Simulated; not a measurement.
# Mn3SnN (Pm-3m): notebook

One crystal, Mn3SnN, is run at these levels: PBE; tasks: single point.

Everything below comes from runs of the program. Logs are shortened: lines on timing, memory, paths and dates and some standing lists are left out, and cuts for length are marked.

## Step 1: The crystal as given

It takes space group Pm-3m (No. 221, cubic). The conventional cell has a = 4.060 Å, b = 4.060 Å, c = 4.060 Å, α = 90.00°, β = 90.00°, γ = 90.00°. Around Sn (site symmetry m-3m) lie 12 Mn at 2.87 Å. Mn (site symmetry 4/mmm) has 2 N at 2.03 Å as nearest neighbours. N (site symmetry m-3m) is surrounded by 6 Mn at 2.03 Å.

## Step 2: Single point, PBE, collinear spin, random start

input.yaml reads:

```yaml
crystal:
  lattice:
    - [4.06, 0.0, 0.0]
    - [0.0, 4.06, 0.0]
    - [0.0, 0.0, 4.06]
  atoms:
    - { symbol: Sn, position: [0.0, 0.0, 0.0] }
    - { symbol: Mn, position: [0.5, 0.5, 0.0], spin: 1.6 }
    - { symbol: Mn, position: [0.5, 0.0, 0.5], spin: 3.7 }
    - { symbol: Mn, position: [0.0, 0.5, 0.5], spin: 2.43 }
    - { symbol: "N", position: [0.5, 0.5, 0.5] }
hamiltonian:
  xc: pbe
  pseudopotentials: { kind: paw }
magnetization:
  spin_polarized: true
kpoints:
  mp_grid: { grid: [7, 7, 7] }
scf:
  occupations: { method: fermi_dirac, width: 0.05 }
output:
  forces: true
  stress: true
  eigenvalues: true
```

Potentials or basis: built-in PAW.

Started as:

```bash
$ dft run input.yaml --threads 2 --pin off --max-ram 5632MiB --backend cpu --events-out ev --progress --plain --runs-dir out
```

The log of the run:

```text
Warning: RAYON_NUM_THREADS=2 ignored (pool sized by the plan → 2); use --threads N
Engine: dft, x86_64-unknown-linux-gnu
Pseudopotentials: kind: paw
Pseudopotential: Sn, paw, valence charge 14, recommended cutoff 420 eV (normal), Sn.paw
Pseudopotential: Mn, paw, valence charge 15, recommended cutoff 420 eV (normal), Mn.paw
Pseudopotential: N, paw, valence charge 5, recommended cutoff 420 eV (normal), N.paw
Functional definition: PBE
  parameter kappa = 0.804
  parameter beta = 0.06672455060314922
  exchange = pbe_x(kappa = kappa, mu = beta*pi^2/3)
  correlation = pbe_c(beta = beta)
Crystal: 5 atoms, lattice volume = 66.923 Å³
Basis set: ecut = 420 eV, 1357 PW (Γ), exchange–correlation on 60×60×60 points (8 copies of the dense FFT grid, shifted against one another)
Bands: 44, of which v1, the nominal top of the filled ones, is band 32 counted from 1 (31 counted from 0)
Symmetry: 8 space group operations
Space group: Pmmm (ITA 47), of the structure as read, at distance tolerance 4.1e-5 Å
Magnetic group: BNS 47.249 (UNI 347), of the structure as read, at distance tolerance 4.1e-5 Å
k-points: 64 of 343
Non-local potential: Sn, projectors of the file, l = 0: 2, l = 1: 2, l = 2: 2, l = 3: 2
Non-local potential: Mn, projectors of the file, l = 0: 3, l = 1: 2, l = 2: 3, l = 3: 1
Non-local potential: N, projectors of the file, l = 0: 2, l = 1: 2, l = 2: 1
PAW form: soft (Blöchl's): semilocal exchange-correlation on the pseudo side does not see the compensation charge
PAW one-centre angular grid: Sn, 590 points (default); XC on 64 Gauss nodes
PAW one-centre angular grid: Mn, 590 points (default); XC on 64 Gauss nodes
PAW one-centre angular grid: N, 110 points (default); XC on 64 Gauss nodes
Initial density: superposition of atomic densities (chi_scale 0.1, normalization cell, long waves kept (reshape's long-wave potential 0.01 eV rms))
Starting moments: Σ|m| = 7.73 μB on 3 of 5 sites
Initial wavefunctions: pseudopotential atomic-orbital guess
Functional: x = pbe(κ = 0.804, μ = 0.2195149727645171), c = pbe(β = 0.06672455060314922)
iter 1 solved again at ethr=1.52e-3 eV; its pass at ethr=3.10e-3 eV (dr2=9.75e-1 eV) is discarded
SCF iter   1: F=—  HF=-18102.171623 eV  |F-HF|=—  |Δ(HF+E_count)|=         —  Δρ=8.06e-2 (↑8.06e-2 ↓6.46e-2)  dr2=9.79e-1  dr2_m=3.00e0  M=8.528 μB ∫|m|=8.910 μB  β_m=0.30  ethr=1.52e-3  ⟨swp⟩=1.2  Hψ=25208  notcnv=0
Mixer restart at iter 1: flushing history
preconditioner: auto → Kerker (q_TF=auto, 2.708 Å⁻¹)  [metal: Δε(μ)=0.010 eV  Ē_g=11.406 eV  σ=0.050 eV  W_gap=0.05  n_scr=26 (ndim 8)  ℏωp=28.7 eV  f_vac=0.000  D(μ)=6.83/eV (n_scr^D=80)]
spin=Collinear: Kerker preconditioning applied to the charge; magnetization (m = ρ↑ − ρ↓) channel mixes plain (no charge-response kernel on spin).
SCF iter   2: F=—  HF=-18103.232247 eV  |F-HF|=—  |Δ(HF+E_count)|=    1.06e0  Δρ=6.28e-2 (↑6.28e-2 ↓4.58e-2)  dr2=8.49e-1  dr2_m=1.66e0  M=8.547 μB ∫|m|=8.969 μB  β_m=0.65  ethr=1.52e-3  ⟨swp⟩=2.1  Hψ=7135  notcnv=0
SCF iter   3: F=—  HF=-18104.999672 eV  |F-HF|=—  |Δ(HF+E_count)|=    1.77e0  Δρ=1.68e-2 (↑1.68e-2 ↓9.74e-3)  dr2=1.82e-1  dr2_m=6.89e-2  M=8.263 μB ∫|m|=8.820 μB  β_m=0.65  ethr=1.33e-3  ⟨swp⟩=3.1  Hψ=12097  notcnv=0  defer=273
SCF iter   4: F=—  HF=-18104.955450 eV  |F-HF|=—  |Δ(HF+E_count)|=         —  Δρ=6.81e-3 (↑6.81e-3 ↓5.10e-3)  dr2=1.03e-1  dr2_m=1.06e-2  M=8.338 μB ∫|m|=8.892 μB  β_m=0.65  ethr=2.85e-4  ⟨swp⟩=2.7  Hψ=11916  notcnv=0  defer=318
Mixer restart at iter 4: flushing history
SCF iter   5: F=—  HF=-18104.933460 eV  |F-HF|=—  |Δ(HF+E_count)|=   2.20e-2  Δρ=4.18e-3 (↑4.18e-3 ↓3.44e-3)  dr2=3.40e-2  dr2_m=2.55e-3  M=8.310 μB ∫|m|=8.859 μB  β_m=0.71  ethr=1.62e-4  ⟨swp⟩=2.1  Hψ=7869  notcnv=0  defer=318
SCF iter   6: F=—  HF=-18104.929599 eV  |F-HF|=—  |Δ(HF+E_count)|=   3.86e-3  Δρ=3.07e-3 (↑3.07e-3 ↓1.26e-3)  dr2=9.82e-3  dr2_m=1.84e-3  M=8.347 μB ∫|m|=8.896 μB  β_m=0.71  ethr=5.32e-5  ⟨swp⟩=2.0  Hψ=10333  notcnv=0  defer=318
SCF iter   7: F=—  HF=-18104.927887 eV  |F-HF|=—  |Δ(HF+E_count)|=   1.71e-3  Δρ=1.27e-3 (↑7.39e-4 ↓1.27e-3)  dr2=7.19e-4  dr2_m=5.17e-4  M=8.370 μB ∫|m|=8.915 μB  β_m=0.86  ethr=1.53e-5  ⟨swp⟩=2.0  Hψ=8632  notcnv=0  defer=318
SCF iter   8: F=—  HF=-18104.928370 eV  |F-HF|=—  |Δ(HF+E_count)|=   4.83e-4  Δρ=9.45e-4 (↑9.45e-4 ↓5.47e-4)  dr2=1.04e-3  dr2_m=4.93e-5  M=8.379 μB ∫|m|=8.924 μB  β_m=0.73  ethr=1.12e-6  ⟨swp⟩=2.0  Hψ=10072  notcnv=0  defer=317
SCF iter   9: F=—  HF=-18104.928321 eV  |F-HF|=—  |Δ(HF+E_count)|=   4.92e-5  Δρ=3.49e-4 (↑3.49e-4 ↓1.65e-4)  dr2=1.43e-4  dr2_m=1.27e-5  M=8.389 μB ∫|m|=8.935 μB  β_m=0.80  ethr=1.12e-6  ⟨swp⟩=2.0  Hψ=10418  notcnv=0  defer=317
SCF iter  10: F=—  HF=-18104.928300 eV  |F-HF|=—  |Δ(HF+E_count)|=   2.08e-5  Δρ=8.04e-5 (↑8.04e-5 ↓7.57e-5)  dr2=6.27e-6  dr2_m=1.93e-6  M=8.388 μB ∫|m|=8.933 μB  β_m=0.90  ethr=2.24e-7  ⟨swp⟩=2.0  Hψ=7334  notcnv=0  defer=315
SCF iter  11: F=—  HF=-18104.928229 eV  |F-HF|=—  |Δ(HF+E_count)|=   7.15e-5  Δρ=5.60e-5 (↑5.60e-5 ↓4.55e-5)  dr2=5.41e-6  dr2_m=1.25e-7  M=8.389 μB ∫|m|=8.934 μB  β_m=0.81  ethr=9.79e-9  ⟨swp⟩=2.0  Hψ=7734  notcnv=0  defer=315
SCF iter  12: F=—  HF=-18104.928229 eV  |F-HF|=—  |Δ(HF+E_count)|=   7.93e-9  Δρ=2.58e-5 (↑1.60e-5 ↓2.58e-5)  dr2=1.01e-6  dr2_m=3.97e-8  M=8.389 μB ∫|m|=8.934 μB  β_m=0.90  ethr=8.46e-9  ⟨swp⟩=2.0  Hψ=6573  notcnv=0  defer=315
SCF iter  13: F=—  HF=-18104.928229 eV  |F-HF|=—  |Δ(HF+E_count)|=   1.47e-7  Δρ=1.36e-5 (↑1.36e-5 ↓8.30e-6)  dr2=1.92e-7  dr2_m=2.61e-8  M=8.389 μB ∫|m|=8.935 μB  β_m=0.91  ethr=1.59e-9  ⟨swp⟩=2.0  Hψ=6852  notcnv=0  defer=315
SCF iter  14: F=—  HF=-18104.928229 eV  |F-HF|=—  |Δ(HF+E_count)|=   1.64e-8  Δρ=5.35e-6 (↑5.35e-6 ↓4.95e-6)  dr2=4.56e-8  dr2_m=4.95e-9  M=8.389 μB ∫|m|=8.934 μB  β_m=0.82  ethr=3.00e-10  ⟨swp⟩=2.3  Hψ=8298  notcnv=0  defer=315
SCF iter  15: F=-18104.928229 eV  HF=-18104.928229 eV  |F-HF|=2.45e-8  |Δ(HF+E_count)|=   1.77e-9  Δρ=3.96e-6 (↑1.90e-6 ↓3.96e-6)  dr2=2.72e-8  dr2_m=7.74e-10  M=8.389 μB ∫|m|=8.934 μB  ethr=7.12e-11  ⟨swp⟩=7.3  Hψ=21329  notcnv=0
SCF 1 converged in 15 iterations: F = -18104.928229 eV  dr2 = 2.72e-8
Initial density: read from a saved state, or passed on in memory by an earlier SCF of this step, an earlier step, the calling program or the single point that the run made first
Starting moments: Σ|m| = 7.73 μB on 3 of 5 sites; this step starts from the density that it was given
Initial wavefunctions: those read from a saved state, or passed on in memory by an earlier step or the calling program
iter 1 solved again at ethr=4.26e-11 eV; its pass at ethr=1.56e-6 eV (dr2=2.72e-8 eV) is discarded
SCF iter   1: F=—  HF=-18104.928229 eV  |F-HF|=—  |Δ(HF+E_count)|=         —  Δρ=3.96e-6 (↑1.90e-6 ↓3.96e-6)  dr2=2.72e-8  dr2_m=7.74e-10  M=8.389 μB ∫|m|=8.934 μB  ethr=4.26e-11  ⟨swp⟩=1.0  Hψ=24392  notcnv=0
preconditioner: auto → Kerker (q_TF=auto, 2.708 Å⁻¹)  [metal: Δε(μ)=0.026 eV  Ē_g=11.913 eV  σ=0.050 eV  W_gap=0.13  n_scr=26 (ndim 8)  ℏωp=28.7 eV  f_vac=0.000  D(μ)=7.37/eV (n_scr^D=92)]
spin=Collinear: Kerker preconditioning applied to the charge; magnetization (m = ρ↑ − ρ↓) channel mixes plain (no charge-response kernel on spin).
SCF iter   2: F=—  HF=-18105.445857 eV  |F-HF|=—  |Δ(HF+E_count)|=   5.18e-1  Δρ=6.48e-2 (↑6.48e-2 ↓1.83e-2)  dr2=4.03e0  dr2_m=3.99e-1  M=5.155 μB ∫|m|=5.826 μB  ethr=1.56e-6  ⟨swp⟩=1.2  Hψ=30472  notcnv=0
SCF iter   3: F=—  HF=-18104.933886 eV  |F-HF|=—  |Δ(HF+E_count)|=   5.12e-1  Δρ=9.33e-3 (↑2.40e-3 ↓9.33e-3)  dr2=6.41e-2  dr2_m=1.25e-2  M=8.595 μB ∫|m|=9.151 μB  ethr=6.52e-6  ⟨swp⟩=1.0  Hψ=18288  notcnv=0
SCF iter   4: F=—  HF=-18104.928348 eV  |F-HF|=—  |Δ(HF+E_count)|=   5.54e-3  Δρ=6.93e-4 (↑6.93e-4 ↓3.54e-4)  dr2=5.28e-4  dr2_m=3.72e-5  M=8.384 μB ∫|m|=8.931 μB  ethr=1.56e-6  ⟨swp⟩=1.2  Hψ=17805  notcnv=0
an SCF towards the filling of the open d shells in which the orbitals that avoid the neighbouring atoms hold both spins ahead of the others, with the run's symmetry operations kept, reached no lower state that the run goes on to. This is no proof of a minimum
WARN: an SCF from ferrimagnetic starting moments (0.00, -2.85, 3.70, 2.85, 0.00 Bohr magnetons, atom by atom) was not made, by what the run has read of turns of its moments that order reads lower: the deck asks for what bars it, or types moments that do (magnetization.spin_polarized, in the input reference, names some of the keys), or the run goes by scf.lower_state_search: light, the default, which as a rule tries one only behind a close that has lost an order of both signs, or on which an open d or half-filled 4f shell of a PAW file has lost a moment that was set nearer to Hund's than to what is left; or, under a Hubbard U, one that names an f shell that the input leaves bare beside given moments, or a larger moment for a shell of low spin that is given one. standard, with a start from the atoms, tries one behind each close (in a relaxation, ahead of its steps or at their end). To set out from that order, type those moments (crystal.atoms[].spin; where shells were raised to Hund's moment, beside crystal.symmetry.detect: false) under scf.lower_state_search: light. The bands of the close that named these starting moments, or of the one ahead of a search that led to it (under cold or Methfessel-Paxton smearing those of the Gaussian ahead of it) read a cost of -309.04 meV for the turn to them, carried on from a small turn (-309.04 by the pairs of d shells alone)
SCF converged after 15 iterations
Magnetization: 8.3890 μB (36.1945 up, 27.8055 down)
Absolute magnetization: 8.9382 μB (∫|ρ↑−ρ↓|, with the PAW one-centre terms)
Spin contamination: 0.1772 ħ² per cell (⟨S²⟩ above its minimum at these occupations)
Per-site moments (μB) at R_I (Å): [(-0.11032217583018705, 1.1842270817921703), (2.520881143162935, 0.8373749999999999), (2.5208788213304896, 0.8373749999999999), (2.5208791996993325, 0.8373749999999999), (-0.05655129191366026, 0.8373749999999999)]
Free energy (F): -18104.928229 eV
Harris-Foulkes:  -18104.928229 eV  (|F-HF|=2.45e-8)
Internal energy: -18104.869137 eV  (E = F + TS)
E sigma→0 (E₀):  -18104.898683 eV
Entropy (-TS):   -0.059092 eV (-11.818 meV/atom)
Fermi energy:    15.851828 eV
--- Per-component energies (eV) ---
  E_band       = -666.165149
  E_kinetic    = 1233.775785
  E_local      = -6550.519717  (includes V_loc(G=0)·N_el)
  E_nonlocal   = 751.521221
  E_hartree    = 2898.213662
  E_xc         = -781.262235
  E_vxc        = -606.283718  (∫ρ·V_xc dr)
  E_paw        = -8176.513542  (= ΣΔE_a)
  E_vpaw       = -1291.085476  (= ΣTr[D̂ρ^β])
  E_aug_tail   = 0.000063  (compensation charges beyond the density's cutoff)
  E_ewald      = -7480.084373
  E_smearing   = -0.059092  (= −TS)
  E_closure    = -0.000000  (closes the sum)
  Σ components = -18104.928229   (vs F -18104.928229, Δ=0.00e0)
--- Forces (eV/Å), atoms counted from 1 ---
  atom   1  Sn    -0.00000000     0.00000000     0.00000000
  atom   2  Mn    -0.00000000     0.00000000     0.00000000
  atom   3  Mn    -0.00000000     0.00000000     0.00000000
  atom   4  Mn     0.00000000     0.00000000     0.00000000
  atom   5  N     -0.00000000     0.00000000     0.00000000
  max |Σ_I F_I| component: 5.52e-29 eV/Å
--- Stress (GPa, compression-positive) ---
       -5.532943       0.000000       0.000000
        0.000000      -5.533169       0.000000
        0.000000       0.000000      -5.532852
  P = ⅓ Tr σ = -5.5330 GPa (-55.330 kbar)
--- Band table (eV; the first three rows and the last of 128) ---
  k-point 0 ↑: bands = ["-64.8148", "-64.7901", "-64.7901", "-33.6331", "-33.6331", "-33.6331", "-33.5764", "-33.5764", "-33.5763", "-33.5027", "-33.5027", "-33.5027", "-5.7724", "-5.7724", "-5.7664", "-5.7664", "-5.7664", "-0.6483", "5.9673", "11.0200", "11.0200", "11.0200", "12.2395", "12.2395", "12.2395", "12.2554", "12.2554", "14.0145", "14.0145", "14.0145", "14.4974", "14.4974", "14.9951", "15.1366", "15.1367", "15.1367", "16.3974", "16.3974", "16.3974", "16.5842", "20.4389", "20.4389", "21.1958", "24.8538"]
  k-point 1 ↑: bands = ["-64.8137", "-64.7912", "-64.7900", "-33.6299", "-33.6299", "-33.6281", "-33.5773", "-33.5773", "-33.5766", "-33.5085", "-33.5051", "-33.5051", "-5.7714", "-5.7665", "-5.7664", "-5.7664", "-5.7661", "-0.5720", "6.0665", "10.5259", "10.9192", "10.9192", "12.1684", "12.2639", "12.2639", "12.2746", "12.3760", "13.9622", "13.9622", "13.9675", "14.2015", "14.4963", "14.9122", "15.1365", "15.1365", "15.1369", "16.1444", "16.7392", "16.7392", "16.8724", "20.4765", "20.9418", "22.0927", "24.1290"]
  k-point 2 ↑: bands = ["-64.8107", "-64.7941", "-64.7900", "-33.6215", "-33.6215", "-33.6144", "-33.5802", "-33.5801", "-33.5771", "-33.5238", "-33.5107", "-33.5106", "-5.7690", "-5.7664", "-5.7664", "-5.7655", "-5.7533", "-0.3903", "6.2864", "9.8182", "10.7336", "10.7336", "11.4829", "12.2380", "12.2380", "12.3611", "12.6985", "13.7215", "13.8544", "13.9566", "13.9566", "14.4731", "14.6943", "15.1374", "15.1471", "15.1471", "16.3577", "16.9532", "17.5033", "17.5033", "20.6050", "21.8156", "22.8899", "23.1382"]
  k-point 63 ↓: bands = ["-61.7330", "-61.7317", "-61.7316", "-30.9412", "-30.7484", "-30.7483", "-30.5045", "-30.5037", "-30.5037", "-30.3979", "-30.3979", "-30.3971", "-5.8080", "-5.8079", "-5.8079", "-5.7574", "-5.7574", "0.5498", "8.0917", "9.1161", "9.1316", "9.1316", "12.4742", "12.4849", "12.4849", "15.3642", "15.3642", "15.4124", "15.9180", "15.9181", "16.0324", "17.1092", "17.1093", "17.9045", "17.9045", "17.9254", "18.2226", "18.9885", "18.9885", "19.0087", "22.3141", "23.2620", "23.2620", "24.7454"]
```

It took 77 s on 2 threads of Intel Xeon Platinum 8375C at 2.90GHz (Ice Lake), shared host; peak memory 1.3 GiB.

What came out:

| Quantity | Value |
| --- | --- |
| Free energy | -18104.9282 eV |
| Pressure | -5.5 GPa |
| Band gap on the k mesh | none (metal or under the smearing width) |
| Net moment | 8.39 μB per cell |
| Absolute moment | 8.94 μB per cell |
| Site moments | Sn -0.11; Mn +2.52; N -0.06 μB |

Caveat: the magnetic or orbital state may not be the lowest.

(Part 1 of 2 ends here.)
